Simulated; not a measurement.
**Settings and field gradients in CeSiO₄**

Cell: a structure deposited in the COD, ions relaxed with PBE at fixed cell.

```cif
data_CeSiO4
_symmetry_space_group_name_H-M 'I4_1/amd:1'
_symmetry_Int_Tables_number 141
_cell_length_a 6.9564
_cell_length_b 6.9564
_cell_length_c 6.1953
_cell_angle_alpha 90.000
_cell_angle_beta 90.000
_cell_angle_gamma 90.000
loop_
_atom_site_label
_atom_site_type_symbol
_atom_site_symmetry_multiplicity
_atom_site_Wyckoff_symbol
_atom_site_fract_x
_atom_site_fract_y
_atom_site_fract_z
Ce Ce 4 a 0.0000 0.5000 0.2500
Si Si 4 b 0.5000 0.0000 0.2500
O O 16 h 0.5000 0.3194 0.8312
```

One atom of each set is listed; the run and its k-mesh use a cell of 12 atoms with edges of 5.81, 5.81, 5.81 Å.

Reference run. All values are calculated (DFT, PBE, plane waves and PAW, scalar-relativistic, 420 eV cutoff, Γ-centred 5×5×5 k-points, Fermi–Dirac smearing 0.02 eV), not measured.

It gives V_zz (10²¹ V/m²) O 4.19 (η 0.54), Si -1.81 (η 0.00), among others. Each of these runs changes the input as listed (caps on SCF iterations aside):

A. scf.eigensolver.kind: not typed → davidson; basis.precision: not typed → f64; basis.ecutwfc: not typed → 800 eV
B. scf.n_extra_bands: not typed → 16
C. kpoints.mp_grid.shift: not typed → [0.5, 0.5, 0.5]; total_charge: not typed → 1; hamiltonian.dispersion: not typed → d3bj
D. kpoints.mp_grid.grid: [5, 5, 5] → [6, 6, 6]

(1) How does each run end, and how far do the gradients move?

Results:

(1) 

```json
{"run": "A", "O V_zz (η)": "4.21 (0.54)", "Si V_zz (η)": "-1.81 (0.00)", "largest change of a gradient tensor, all atoms": "0.02", "note": "converged"}
{"run": "B", "O V_zz (η)": "4.19 (0.54)", "Si V_zz (η)": "-1.81 (0.00)", "largest change of a gradient tensor, all atoms": "0.00", "note": "converged"}
{"run": "C", "O V_zz (η)": "2.69 (0.53)", "Si V_zz (η)": "-1.83 (0.00)", "largest change of a gradient tensor, all atoms": "3.20", "note": "converged; cell charge +1 on a uniform background; no gap left; odd number of electrons without spin polarisation"}
{"run": "D", "O V_zz (η)": "4.19 (0.54)", "Si V_zz (η)": "-1.81 (0.00)", "largest change of a gradient tensor, all atoms": "0.00", "note": "converged"}
```

Run C moves them most, on Ce (V_zz from -0.054 to -3.25); against its own size the tensor moves most on O among sites above 0.3 (by 1.84, V_zz from 4.19 to 2.69).

Run A changes basis.precision, basis.ecutwfc together, so the table can't tell their shares apart.

Run C changes kpoints.mp_grid.shift, total_charge together, so the table can't tell their shares apart.

On the reference run: At this cell the PBE pressure is 7 GPa, so with PBE the cell would grow if it were relaxed. Without spin–orbit coupling the gradients at and beside Ce can be off by some per cent, at some sites by more.

Timing: 5 timed runs behind this (inputs of 12 atoms) took 16 to 57 s of wall time each (median 25 s), on one thread of Arm Neoverse V2. Launch command: `dft run input.yaml --threads 1 --pin off --max-ram 2560MiB --backend cpu --events-out ev --progress --plain --runs-dir out`. The hosts were shared with other jobs. The program was a development build.
